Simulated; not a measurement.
**InPH4O6, one structure, two calculations**

Cell: a measured structure from the Crystallography Open Database (COD), ions relaxed with PBE at fixed cell.

Space group P2_1/c (No. 14); a = 5.4508, b = 10.2229, c = 10.2997 Å, β = 120.44°.

| site | Wyckoff | site symmetry | x | y | z |
| --- | --- | --- | --- | --- | --- |
| In | 4e | 1 | 0.8843 | 0.6734 | 0.2936 |
| H5 | 4e | 1 | 0.0953 | 0.4612 | 0.2522 |
| H9 | 4e | 1 | 0.3753 | 0.5479 | 0.3019 |
| H13 | 4e | 1 | 0.6283 | 0.6553 | 0.9770 |
| H17 | 4e | 1 | 0.4055 | 0.6820 | 0.0307 |
| P | 4e | 1 | 0.2701 | 0.8563 | 0.1761 |
| O25 | 4e | 1 | 0.0599 | 0.8371 | 0.2345 |
| O29 | 4e | 1 | 0.1665 | 0.7820 | 0.0251 |
| O33 | 4e | 1 | 0.5663 | 0.8009 | 0.2945 |
| O37 | 4e | 1 | 0.2929 | 0.0054 | 0.1531 |
| O41 | 4e | 1 | 0.1637 | 0.5524 | 0.2518 |
| O45 | 4e | 1 | 0.5853 | 0.6341 | 0.0574 |

One atom of each set is listed.

First run. Computed with an electronic-structure code: DFT, PBE, plane waves and PAW, scalar-relativistic, 420 eV cutoff, Γ-centred 5×3×3 k-points, Fermi–Dirac smearing 0.02 eV.

```
site  V_zz (10²¹ V/m²)     η
  In             -2.70  0.53
  H5              2.67  0.18
  H9              2.96  0.13
 H13              3.20  0.11
 H17              2.81  0.17
   P             -0.24  0.12
 O25             10.39  0.43
 O29             10.25  0.46
 O33             10.27  0.43
 O37             10.04  0.54
 O41            -12.16  0.61
 O45            -12.74  0.62
```

Second run. The same atoms and settings, except that the functional is LDA.

(1) What does the second run give?

Results:

(1) 

```json
{"site": "In", "V_zz": "-2.78", "η": "0.54", "change of V_zz": "-0.08"}
{"site": "H5", "V_zz": "2.75", "η": "0.16", "change of V_zz": "+0.08"}
{"site": "H9", "V_zz": "3.04", "η": "0.12", "change of V_zz": "+0.08"}
{"site": "H13", "V_zz": "3.27", "η": "0.10", "change of V_zz": "+0.07"}
{"site": "H17", "V_zz": "2.89", "η": "0.15", "change of V_zz": "+0.08"}
{"site": "P", "V_zz": "-0.23", "η": "0.13", "change of V_zz": "+0.01"}
{"site": "O25", "V_zz": "10.16", "η": "0.42", "change of V_zz": "-0.23"}
{"site": "O29", "V_zz": "10.05", "η": "0.46", "change of V_zz": "-0.20"}
{"site": "O33", "V_zz": "10.01", "η": "0.43", "change of V_zz": "-0.26"}
{"site": "O37", "V_zz": "9.81", "η": "0.55", "change of V_zz": "-0.23"}
{"site": "O41", "V_zz": "-11.51", "η": "0.58", "change of V_zz": "+0.65"}
{"site": "O45", "V_zz": "-12.02", "η": "0.59", "change of V_zz": "+0.72"}
```

The largest change of V_zz is on O45, from -12.74 to -12.02. In per cent, |V_zz| changes by +3 on In, +2 to +3 on H, -6 to -2 on O (all sites that start above 0.5).

Without spin–orbit coupling (the program notes it for In) the gradients can shift by some per cent, and by up to a factor of two, as the program warns. The lattice is static: at room temperature water may turn and average the couplings of its hydrogen. The database positions were far from equilibrium, so the relaxed structure may not be the compound's real one.
For the second run: At this cell the principal stresses reach 6 GPa in size with LDA, which can matter for small gradients. The largest force is 0.6 eV/Å, so the atoms aren't at the calculated equilibrium and relaxing them would move these values.

Timing: of two timed runs behind this (inputs of 48 atoms), the shorter took 25 s of wall time and the longer 2.3 min, on 4 threads of Intel Xeon 6975P-C (Granite Rapids). Launch command: `dft run input.yaml --threads 4 --pin off --max-ram 8192MiB --backend cpu --events-out ev --progress --plain --runs-dir out`. The hosts were shared with other jobs. The program was a development build.
